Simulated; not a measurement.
# CdTe: the effect of functional

The system is CdTe.

```xyz
4
Lattice="4.6333 0.0000 0.0000 -2.3166 4.0125 0.0000 0.0000 0.0000 7.6024" Properties=species:S:1:pos:R:3 pbc="T T T"
Te    2.3166    1.3375    6.6494
Te    0.0000    2.6750    2.8481
Cd    2.3166    1.3375    3.8040
Cd    0.0000    2.6750    0.0028
```

Measurements of this composition are mostly on another form, of space group No. 216.

Alike in all runs:

- Program: an electronic-structure code
- Task: band structure
- Potentials or basis: all-electron LAPW, scalar-relativistic
- Basis error allowed: 0.002 eV/atom
- k mesh: 7 × 7 × 4
- Occupations: fermi-dirac, width 0.05 eV
- Spin: no spin polarisation

| functional | cutoff | gap on the mesh (eV) | pressure (GPa) |
| --- | --- | --- | --- |
| PBEsol | 227 eV (chosen from the basis error) | ? | ? |
| LDA | 227 eV (chosen from the basis error) | 0.43 | -2.7 |
| r2SCAN | 226 eV (chosen from the basis error) | 1.21 | -0.1 |

Q: What does the run with functional PBEsol give?

A: gap on the mesh 0.59 eV; pressure -1.3 GPa.

Caveats: spin-orbit coupling is left out, which moves the levels of the heavy elements.

Wall-clock times with 4 atoms in the input: LDA band structure, 29 s; PBEsol band structure, 30 s; r2SCAN band structure, 35 s. They ran on 2 threads of Intel Xeon Platinum 8375C (Ice Lake). The times give a sense of scale, and aren't a controlled comparison. The hosts were shared, so the times are rough. The program was a development build.
